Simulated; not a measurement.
## C3N4 under changes of volume

One of the cells (5.901 Å³/atom); the others are scaled copies at fixed shape and fractional positions:

```
N C
1.0
     3.45676    0.00000    0.00000
     0.00000    3.45676    0.00000
     0.00000    0.00000    3.45676
N C
4 3
Direct
  0.75431 0.24569 0.24569
  0.24569 0.75431 0.24569
  0.75431 0.75431 0.75431
  0.24569 0.24569 0.75431
  0.00000 0.50000 0.00000
  0.50000 0.00000 0.00000
  0.00000 0.00000 0.50000
```

The cell comes from a database or a generator and needn't be the stable form of this composition.

| Property | Result |
| --- | --- |
| Program | unnamed code |
| Functional | PBE |
| Potentials or basis | built-in PAW |
| Cutoff | 420 eV (not typed: the program's choice for these potentials) |
| k mesh | 8 × 8 × 8 |
| Occupations | fermi-dirac, width 0.05 eV |
| Spin | no spin polarisation |

```tsv
volume (Å³/atom)	energy over the lowest point (meV/atom)	pressure (GPa)	gap on the mesh (eV)	largest force (eV/Å)
5.547	27.28	27.0	2.64	0.443
5.665	11.19	16.7	2.60	0.277
5.783	2.39	7.5	2.56	0.127
5.901	0.00	-0.9	2.51	0.007
6.019	3.48	-8.4	2.47	0.128
6.137	?	?	?	?
6.255	25.70	-21.3	2.40	0.330
```

Problem. What does the run at 6.137 Å³/atom give?

Solution. Energy over the lowest point 12.25 meV/atom; pressure -15.2 GPa; gap on the mesh 2.44 eV; largest force 0.235 eV/Å.

Worked out: A Birch-Murnaghan fit of order 3 (a polynomial in V^(-2/3)) to the other rows has its minimum at 5.89 Å³/atom with B0 = V·E''(V) = 400 GPa and B' = 4.2 at fixed shape and positions, which overstates the stiffness. It gives 12.22 meV/atom at 6.137 Å³/atom, against the run's 12.25, and -dE/dV = -15.2 GPa, against -15.2. A straight line through the other rows of the gap, of slope -2.03 eV per unit of ln V (its deformation potential), gives 2.44 eV, against the run's 2.44.

Energies are extrapolated to zero smearing.

A mesh can miss the band edges.

Run times: 7 timed runs behind this (PBE single point; inputs of 7 atoms) needed 0.91 to 1.2 s of wall time each (median 0.95 s), on 4 threads of Arm Neoverse V1. Launch command: `dft run input.yaml --threads 4 --pin off --max-ram 10240MiB --backend cpu --events-out ev --progress --plain --runs-dir out`. The hosts were shared, and the program was a development build.
